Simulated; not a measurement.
CuCl (started from an entry of an open crystallographic database), relaxed with r2SCAN in a PAW code. The symmetry is P6_3mc (No. 186, hexagonal); a = 3.764 Å, c = 6.267 Å in the conventional setting, 19.22 Å³ an atom. Cu is surrounded by 4 Cl at 2.30–2.33 Å; Cl is surrounded by 4 Cu at 2.30–2.33 Å.

The axes x, y and z are those of this cell:
```
CELL_PARAMETERS angstrom
3.76368 0.00000 0.00000
-1.88184 3.25944 0.00000
0.00000 0.00000 6.26716
ATOMIC_POSITIONS crystal
Cu 0.33333 0.66667 0.00904
Cu 0.66667 0.33333 0.50904
Cl 0.33333 0.66667 0.37596
Cl 0.66667 0.33333 0.87596
```

Unstrained: The PBE gap is direct at Γ: 0.635 eV. r2SCAN gives a direct gap of 1.012 eV at Γ. With HSE06 the gap is 2.453 eV and direct, at Γ. Meshes: PBE 12×12×4, r2SCAN 12×12×4, HSE06 6×6×4. Strains are changes of length per length. After each strain the atoms were relaxed again with r2SCAN within the symmetry that the strain leaves, so tilts or polar shifts that break it weren't tested; points keep the names that they have in the unstrained zone. (Simulation; spin polarisation is off.)

Question: Estimate what uniaxial +2.36 % along y, other directions held does to the gap.

Answer: PBE: the gap goes from 0.635 to 0.586 eV (-0.049 eV); with r2SCAN the top three valence levels at Γ, grouped 2+1 from the top over 46 meV, become 1+1+1 over 65 meV. r2SCAN: the gap goes from 1.012 to 0.957 eV (-0.055 eV). The r2SCAN energy rises by 2.2 meV an atom.

The meshes of the hybrids are coarse, so their gaps aren't converged to the digits shown.

The splittings at Γ are without spin-orbit coupling, which regroups them where it is of like size or larger.

Run times: 8 timed runs behind this (inputs of 4 atoms) needed 16 s to 4.3 min of wall time each (median 48 s), on 2 to 4 threads of Arm Neoverse N1 (where recorded). Among them: PBE single point, 16 s on 4 threads; r2SCAN single point (2 runs), 30 to 32 s each on 2 to 4 threads; PBE relaxation, 64 s on 2 threads; HSE06 single point, 4.3 min on 2 threads. The times give a sense of scale, and aren't a controlled comparison. Some hosts were shared with other jobs. The program was a development build.
